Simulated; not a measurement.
## TiRu: sound and stiffness along [100], [110] and [111]

Method: DFT PBE, scalar-relativistic, plane waves, PAW. Plane waves to 420 eV; Γ-centred k mesh 14×14×14; Fermi-Dirac smearing of 0.15 eV. No spin polarisation.

Equilibrium structure at this level:
```
Ti Ru
1.0
     3.08174    0.00000    0.00000
     0.00000    3.08174    0.00000
     0.00000    0.00000    3.08174
Ti Ru
1 1
Direct
  0.50000 0.50000 0.50000
  0.00000 0.00000 0.00000
```

In a metal, frequencies and elastic constants depend on the k mesh and the smearing, soft modes and shear constants most.

With ions relaxed, on the cubic axes: C11 = 406.4, C12 = 116.8, C44 = 85.5 GPa. The density is 8.450 g/cm³.

Problem. Is the crystal stable against strain, and how anisotropic is it?

Solution. Born's conditions hold: C11 + 2C12 = 640.0, C11 − C12 = 289.6 and C44 = 85.5 GPa are all positive. B = (C11 + 2C12)/3 = 213.3 GPa. The two shear moduli are C44 and C′ = (C11 − C12)/2 = 144.8 GPa, so Zener's ratio is A = C44/C′ = 0.59: the shear C44 is the soft one, as in NaCl, KCl, the halide perovskites and the bcc metals V, Nb, Cr and Mo. The Cauchy pressure C12 − C44 is 31.3 GPa; it would vanish for pair forces between atoms on inversion centres at zero pressure, and a positive value is usual with metallic or many-body binding.

Problem. Give the sound speeds along the three symmetry directions.

Solution. The Christoffel equation gives ρv² for each branch:
| direction | branch | ρv² | GPa | v (m/s) |
| --- | --- | --- | --- | --- |
| [100] | L | C11 | 406.4 | 6935 |
| [100] | T (×2) | C44 | 85.5 | 3181 |
| [110] | L | (C11 + C12 + 2C44)/2 | 347.1 | 6409 |
| [110] | T, u ∥ [001] | C44 | 85.5 | 3181 |
| [110] | T, u ∥ [1-10] | (C11 − C12)/2 | 144.8 | 4139 |
| [111] | L | (C11 + 2C12 + 4C44)/3 | 327.4 | 6224 |
| [111] | T (×2) | (C11 − C12 + C44)/3 | 125.0 | 3847 |

Problem. How does Young's modulus depend on direction?

Solution. Inverting gives S11 = 2.823, S12 = -0.630, S44 = 11.695 TPa⁻¹. Along a unit vector (l, m, n), 1/E = S11 − 2(S11 − S12 − S44/2)(l²m² + m²n² + n²l²), where the last bracket is 0, 1/4 and 1/3 for [100], [110] and [111]: E = 354, 249 and 226 GPa. With A < 1 the cube edge is stiffest. For a film on (001), the biaxial modulus is C11 + C12 − 2C12²/C11 = 456 GPa and the normal strain is −2C12/C11 = -0.57 times the in-plane one.

Wall times: PBE phonon run, 77 s; PBE elastic-constant run (2 atoms), 2.2 min. They ran on one thread (processor not recorded). Each time covers all that its run computed. The program was a development build.
